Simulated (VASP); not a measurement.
Crystal: BaO.

```
CELL_PARAMETERS angstrom
0.00000 2.75000 2.75000
2.75000 0.00000 2.75000
2.75000 2.75000 0.00000
ATOMIC_POSITIONS crystal
Ba 0.00000 0.00000 0.00000
O 0.50000 0.50000 0.50000
```

Base run:

```yaml
Program: VASP 6.6.1
Functional: HSE06
Potentials_or_basis: VASP PAW PBE potentials, release 64 (Ba_sv, O)
Cutoff: 520 eV
k_mesh: 6 × 6 × 6
Occupations: gaussian, width 0.02 eV
Spin: no spin polarisation
```

Its results: band gap on the k mesh 3.19 eV, direct; pressure 3.1 GPa.

Task: The run is repeated on the same cell with these changes: functional from HSE06 to PBE0. What comes out?

Result: Band gap on the k mesh 3.90 eV, direct; pressure 3.1 GPa.

Caveats: the PAW data sets were made with another functional, which shifts forces and pressure a little; spin-orbit coupling is left out, which moves the levels of the heavy elements.

Time and hardware: of two timed runs behind this (inputs of 2 atoms), the shorter needed 23 min of wall time and the longer 24 min, on 4 MPI ranks of Intel Xeon Platinum 8375C (Ice Lake). The hosts were shared with other jobs.
